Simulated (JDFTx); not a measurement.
Nb2AlC:

```
Nb Al C
1.0
     3.12257    0.00000    0.00000
    -1.56128    2.70422    0.00000
     0.00000    0.00000   13.93807
Nb Al C
4 2 2
Direct
  0.33333 0.66667 0.41025
  0.66667 0.33333 0.91025
  0.66667 0.33333 0.58975
  0.33333 0.66667 0.08975
  0.66667 0.33333 0.25000
  0.33333 0.66667 0.75000
  0.00000 0.00000 0.50000
  0.00000 0.00000 0.00000
```

The cell is a database's computed one.

* Program: JDFTx 1.7.0 (patched build)
* Task: relaxation of cell and atoms
* Functional: PBEsol
* Potentials or basis: PseudoDojo-SR-PBEsol-0.4.1-standard
* Cutoff: 1116 eV
* Density cutoff: 8925 eV
* k mesh: 5 × 5 × 1
* Occupations: fermi-dirac, width 0.05 eV
* Spin: no spin polarisation

At the start: pressure -6.1 GPa; volume 14.71 Å³/atom.

**Question.** How do energy, volume and symmetry change on relaxing?

**Answer.** Over 9 steps the energy falls by 8.5 meV/atom and the volume is 14.30 Å³/atom (-2.8 %); space group P6_3/mmc (No. 194, to 0.05 Å).

The path:
```tsv
step	energy change (eV)	largest force (eV/Å)	pressure (GPa)	volume (Å³)
1	0.0000	0.3996	-6.11	117.69
2	-0.0282	0.2467	-4.72	117.02
3	-0.0621	0.0606	-1.48	115.42
4	-0.0667	0.0758	-0.40	114.76
5	-0.0676	0.0746	0.47	114.23
6	-0.0681	0.0037	0.29	114.22
7	-0.0682	0.0101	0.08	114.32
8	-0.0682	0.0078	-0.01	114.38
9	-0.0682	0.0027	-0.02	114.40
```

Final structure:
```
CELL_PARAMETERS angstrom
3.08950 0.00000 0.00000
-1.54475 2.67558 0.00000
0.00000 0.00000 13.83957
ATOMIC_POSITIONS crystal
Nb 0.33333 0.66667 0.41057
Nb 0.66667 0.33333 0.91057
Nb 0.66667 0.33333 0.58943
Nb 0.33333 0.66667 0.08943
Al 0.66667 0.33333 0.25000
Al 0.33333 0.66667 0.75000
C 0.00000 0.00000 0.50000
C 0.00000 0.00000 0.00000
```

Caveat: the k mesh is coarse (spacing up to 0.46 Å⁻¹), so the values aren't converged.

The PBEsol cell relaxation behind this (8 atoms in its input) took 8.1 min (wall time) on one thread of Intel Xeon 6975P-C (Granite Rapids). The command was `jdftx -c 1 -i Nb2AlC.in -o Nb2AlC.out`. The host was shared, so the time is rough.
